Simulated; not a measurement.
Crystal: Fe2Ge.

```
Ge Fe
1.0
     4.13287    0.00000    0.00000
    -2.06643    3.57917    0.00000
     0.00000    0.00000    5.00875
Ge Fe
2 4
Direct
  0.33333 0.66667 0.75000
  0.66667 0.33333 0.25000
  0.33333 0.66667 0.25000
  0.66667 0.33333 0.75000
  0.00000 0.00000 0.50000
  0.00000 0.00000 0.00000
```

The cell is a database's computed one.

```yaml
Program: an electronic-structure code
Task: single point
Functional: PBEsol
Potentials_or_basis: all-electron LAPW, scalar-relativistic
Cutoff: 337 eV (chosen from the basis error)
Basis_error_allowed: 0.001 eV/atom
k_mesh: 8 × 8 × 6
Occupations: fermi-dirac, width 0.05 eV
Spin: collinear spin, ferromagnetic start
Starting_moments: "[0.0, 0.0, 3.0, 3.0, 3.0, 3.0] μB"
```

On this cell: pressure -9.0 GPa; largest force under 0.003 eV/Å; net moment 7.62 μB per cell; site moments Ge -0.07; Fe +1.51, +2.42 μB; band gap on the k mesh none (metal or under the smearing width).

The same run follows on a disturbed copy (atoms moved at random, drawn with an rms of 0.05 Å):

```xyz
6
Lattice="4.1329 0.0000 0.0000 -2.0664 3.5792 0.0000 0.0000 0.0000 5.0088" Properties=species:S:1:pos:R:3 pbc="T T T"
Ge   -0.0136    2.3073    3.7631
Ge    2.1137    1.1643    1.2804
Fe   -0.0449    2.3656    1.2438
Fe    2.0629    1.2171    3.7316
Fe   -0.0238   -0.0225    2.5142
Fe    0.0272    0.0129    0.0178
```

**Question.** What changes?

**Answer.** The energy (extrapolated to zero smearing) moves by +14.3 meV/atom; pressure -8.3 GPa; largest force 0.872 eV/Å; net moment 7.61 μB per cell; site moments Ge -0.07; Fe +1.50, +1.49, +2.40, +2.41 μB; band gap on the k mesh none (metal or under the smearing width).

Forces on the atoms (eV/Å):
```
Ge   0.197  0.849  0.026
Ge  -0.798 -0.036 -0.258
Fe   0.655  0.088  0.009
Fe  -0.136 -0.617  0.200
Fe   0.126 -0.080  0.045
Fe  -0.043 -0.204 -0.022
```

Stress tensor (GPa, compression positive):
```
-7.20  1.32  0.01
 1.32 -9.44  0.02
 0.01  0.02 -8.37
```

Cost: of two timed runs behind this (PBEsol single point; inputs of 6 atoms), the shorter took 56 s of wall time and the longer 11 min, on 4 threads of Arm Neoverse V2. Launch command: `dft run input.yaml --threads 4 --pin off --max-ram 14336MiB --backend cpu --events-out ev --progress --plain --runs-dir out`. The hosts were shared, so the times are rough. The program was a development build.
